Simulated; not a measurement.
**Cr on a Ti site in TiSi2**

Computed with an electronic-structure code, DFT PBE, scalar-relativistic, plane waves, PAW. Run with 420 eV cutoff, 4×4×3 k-mesh, shifted by half a step, Gaussian smearing of 0.10 eV, collinear spin.

Host crystal, relaxed:

```yaml
crystal:
  lattice:
    - [1.77380, -6.78034, 0.00000]
    - [1.77380, 6.78034, 0.00000]
    - [0.00000, 0.00000, 3.57922]
  atoms:
    - { symbol: Ti, position: [0.89682, 0.10318, 0.75000] }
    - { symbol: Ti, position: [0.10318, 0.89682, 0.25000] }
    - { symbol: Si, position: [0.55915, 0.44085, 0.75000] }
    - { symbol: Si, position: [0.44085, 0.55915, 0.25000] }
    - { symbol: Si, position: [0.24983, 0.75017, 0.75000] }
    - { symbol: Si, position: [0.75017, 0.24983, 0.25000] }
```

Supercell of 30 atoms, rows in host cell vectors: 0 -1 1; -1 0 1; -2 -2 -1. Atoms relax at the host's cell, keeping the symmetry that the supercell leaves at the site. The cell is small, so energies carry finite-size errors of tenths of an eV. The host is a metal.

Defect: Cr on a Ti site at (0.897, 0.103, 0.750) of the host cell, charge 0.

(1) Give the relaxed supercell.

Results:

(1)
```
CELL_PARAMETERS angstrom
-1.77380 -6.78034 3.57922
-1.77380 6.78034 3.57922
-7.09522 0.00000 -3.57922
ATOMIC_POSITIONS crystal
Cr 0.98910 0.21090 0.45000
Ti 0.40124 0.60545 0.24991
Ti 0.79784 0.00206 0.04707
Ti 0.19794 0.40216 0.85293
Ti 0.59455 0.79876 0.65009
Ti 0.00402 0.79512 0.54936
Ti 0.40488 0.19598 0.35064
Ti 0.80472 0.59637 0.15139
Ti 0.20261 0.99739 0.95000
Ti 0.60363 0.39528 0.74861
Si 0.65645 0.54355 0.45000
Si 0.06056 0.94197 0.25180
Si 0.45824 0.34116 0.05113
Si 0.85884 0.74176 0.84887
Si 0.25803 0.13944 0.64820
Si 0.33200 0.45493 0.54758
Si 0.74507 0.86800 0.35242
Si 0.13852 0.26067 0.15655
Si 0.54119 0.65881 0.95000
Si 0.93933 0.06148 0.74345
Si 0.35087 0.84913 0.45000
Si 0.75162 0.24959 0.25027
Si 0.15034 0.64983 0.05068
Si 0.55017 0.04966 0.84932
Si 0.95041 0.44838 0.64973
Si 0.65295 0.14834 0.54947
Si 0.05166 0.54705 0.35053
Si 0.45126 0.94894 0.14962
Si 0.85090 0.34910 0.95000
Si 0.25106 0.74874 0.75038
```
Around the defect: 2 Si at 2.55 Å, 2 Si at 2.56 Å, 2 Si at 2.57 Å, 2 Si at 2.58 Å, 2 Si at 2.90 Å. The run ended with a moment of 1.46 μB, which may not be the ground spin state.

This form isn't the usual stable structure of the compound.

Cost: 2 runs of about 17 core-minutes in all, on Intel Xeon 6975P-C (Granite Rapids) (shared hosts).